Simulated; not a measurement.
## Be₂GeO₄: field gradients at two levels of theory

Cell: a Materials Project structure (computed, not necessarily an observed phase), atoms as given.

Space group R-3:H (No. 148); a = 12.7621, c = 8.4426 Å, γ = 120.00°.

| site | Wyckoff | site symmetry | x | y | z |
| --- | --- | --- | --- | --- | --- |
| Be1 | 18f | 1 | 0.1245 | 0.4730 | 0.5827 |
| Be3 | 18f | 1 | 0.0197 | 0.2141 | 0.5852 |
| Ge | 18f | 1 | 0.0182 | 0.2127 | 0.2504 |
| O19 | 18f | 1 | 0.7865 | 0.2433 | 0.4080 |
| O20 | 18f | 1 | 0.0074 | 0.3356 | 0.5836 |
| O23 | 18f | 1 | 0.0949 | 0.2139 | 0.4252 |
| O24 | 18f | 1 | 0.0809 | 0.2059 | 0.7501 |

One atom of each set is listed; the run and its k-mesh use a cell of 42 atoms with edges of 7.89, 7.89, 7.89 Å.

First run. All values are calculated (DFT, PBE, plane waves and PAW, scalar-relativistic, 420 eV cutoff, Γ-centred 3×3×3 k-points, Fermi–Dirac smearing 0.02 eV), not measured.

```json
{"site": "Be1", "V_zz (10²¹ V/m²)": "-0.069", "η": "0.42"}
{"site": "Be3", "V_zz (10²¹ V/m²)": "0.13", "η": "0.77"}
{"site": "Ge", "V_zz (10²¹ V/m²)": "2.47", "η": "0.60"}
{"site": "O19", "V_zz (10²¹ V/m²)": "9.36", "η": "0.93"}
{"site": "O20", "V_zz (10²¹ V/m²)": "9.35", "η": "0.94"}
{"site": "O23", "V_zz (10²¹ V/m²)": "9.26", "η": "0.89"}
{"site": "O24", "V_zz (10²¹ V/m²)": "8.71", "η": "0.91"}
```

Second run. The same atoms and settings, except that the functional is r2SCAN and the cutoff is 500 eV.

Task: Given the first result, estimate the second.

Result: 

```json
{"site": "Be1", "V_zz": "-0.063", "η": "0.32", "change of V_zz": "+0.01"}
{"site": "Be3", "V_zz": "0.12", "η": "0.74", "change of V_zz": "-0.01"}
{"site": "Ge", "V_zz": "2.48", "η": "0.56", "change of V_zz": "+0.01"}
{"site": "O19", "V_zz": "9.43", "η": "0.89", "change of V_zz": "+0.07"}
{"site": "O20", "V_zz": "9.43", "η": "0.92", "change of V_zz": "+0.08"}
{"site": "O23", "V_zz": "9.34", "η": "0.85", "change of V_zz": "+0.08"}
{"site": "O24", "V_zz": "8.70", "η": "0.87", "change of V_zz": "-0.01"}
```

The largest change of V_zz is on O23, from 9.26 to 9.34. The whole tensor moves most on O19, by 0.20 along its most changed direction. In per cent, |V_zz| changes by 0 on Ge, 0 to +1 on O (all sites that start above 0.5).

For the first run: At this cell the PBE pressure is 6 GPa, so with PBE the cell would grow if it were relaxed. The entry's cell may itself be off. The largest force is 0.4 eV/Å, so the atoms aren't at the calculated equilibrium and relaxing them would move these values.

Of two timed runs behind this (inputs of 42 atoms), the shorter took 48 s of wall time and the longer 88 s, on one thread of Arm Neoverse V2. Launch command: `dft run input.yaml --threads 1 --pin off --max-ram 2560MiB --backend cpu --events-out ev --progress --plain --runs-dir out`. The hosts were shared, so the times are rough. The program was a development build.
